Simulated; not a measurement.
Charge transition levels of the B interstitial in AlN, term by term

Method: DFT PBE, scalar-relativistic, plane waves, PAW. Settings: 420 eV cutoff, 4×4×4 k-mesh, shifted by half a step, Gaussian smearing of 0.01 eV, collinear spin in charge 0, +2 alone.

Host crystal, relaxed:

```
CELL_PARAMETERS angstrom
0.00000 2.20159 2.20159
2.20159 0.00000 2.20159
2.20159 2.20159 0.00000
ATOMIC_POSITIONS crystal
Al 0.00000 0.00000 0.00000
N 0.75000 0.75000 0.75000
```

The B interstitial was set at (0.250, 0.250, 0.250) of the host cell, in a supercell of 32 sites (341 Å³), relaxed at fixed cell in each charge q. The host's Kohn–Sham gap is 3.31 eV and its static dielectric constant 8.7 (mean). For each charge: the supercell's free energy over the neutral one with q electrons exchanged at the valence band top, F(q) − F(0) + qE_v; the image-charge term; and the term that aligns the potential far from the defect with the host's.

```json
{"q": "+2", "F(q) − F(0) + qE_v (eV)": "-6.396", "image charge (eV)": "1.374", "alignment (eV)": "0.128"}
{"q": "+1", "F(q) − F(0) + qE_v (eV)": "-3.895", "image charge (eV)": "0.344", "alignment (eV)": "0.153"}
{"q": "0", "F(q) − F(0) + qE_v (eV)": "0.000", "image charge (eV)": "0.000", "alignment (eV)": "0.000"}
```

**Question.** Add the terms and find the levels between neighbouring charges, ε(q/q′) = [A(q′) − A(q)]/(q − q′), with and without the two corrections.

**Answer.** A(q): -4.893 eV for +2, -3.398 eV for +1, 0.000 eV for 0.
| level | corrected (eV over E_v) | uncorrected (eV) |
| --- | --- | --- |
| (+2/+1) | 1.50 | 2.50 |
| (+1/0) | 3.40 | 3.90 |

As a check, a point charge in a simple cubic cell of this volume has q²αe²/(2εL) = 0.338 q² eV (e² = 14.40 eV Å, α = 2.837, L = 6.99 Å); the shape of the real cell can change it somewhat. The term grows as q², so it pushes donor levels down and acceptor levels up. The program doubts the alignment for q = +2, so levels beside it are uncertain by about that term.

**Question.** Which of these charges is lowest with the Fermi level at the valence band top, at mid-gap and at the conduction band bottom?

**Answer.** The line A(q) + qE_F that lies lowest gives the charge: +2 at E_F = 0.00 eV, +1 at E_F = 1.66 eV, +1 at E_F = 3.31 eV. (+1/0) falls outside this Kohn–Sham gap, so the change of charge isn't reached within it; the real gap is usually wider and may hold a localised level, while a level that comes from a carrier in the host's bands only marks the band edge and moves with it. In charge 0 the cell has partly filled levels, from a carrier spread over the host's bands, a defect level that the small cell broadens into a band, or a degenerate defect level that the symmetric start can't split, so the levels beside it are doubtful. In charge 0 the extra carrier may sit in the host's bands, sampled away from their edge; a term of -0.09 eV would put the level beside it at that edge (it also undoes corrections that don't apply to a spread carrier) and isn't included above. Charges beyond those computed could lie lower near the band edges.

**Question.** The neutral defect forms at 9.81 eV with atoms taken from and returned to the elements. What are the formation energies at those three Fermi levels, and what share of sites would hold the defect at 1200 K with E_F at mid-gap, if the host still stood at that temperature?

**Answer.** E_f = E_f(0) + A(q) + qE_F = 4.92, 8.07, 9.73 eV. In the dilute limit the share is exp(−E_f/k_BT) = exp(−8.072/0.1034) = 1.3×10⁻³⁴, leaving out degeneracy and vibrational entropy. This is the B-rich limit; a poorer supply of B, or a competing compound of it, raises E_f. The small cell and the narrow Kohn–Sham gap leave errors of tenths of an eV or more, which change the share by orders of magnitude.

This zinc-blende form isn't the usual stable structure of the compound.

Cost: 4 runs of about 12 core-minutes in all, on Arm Neoverse V2 (shared hosts).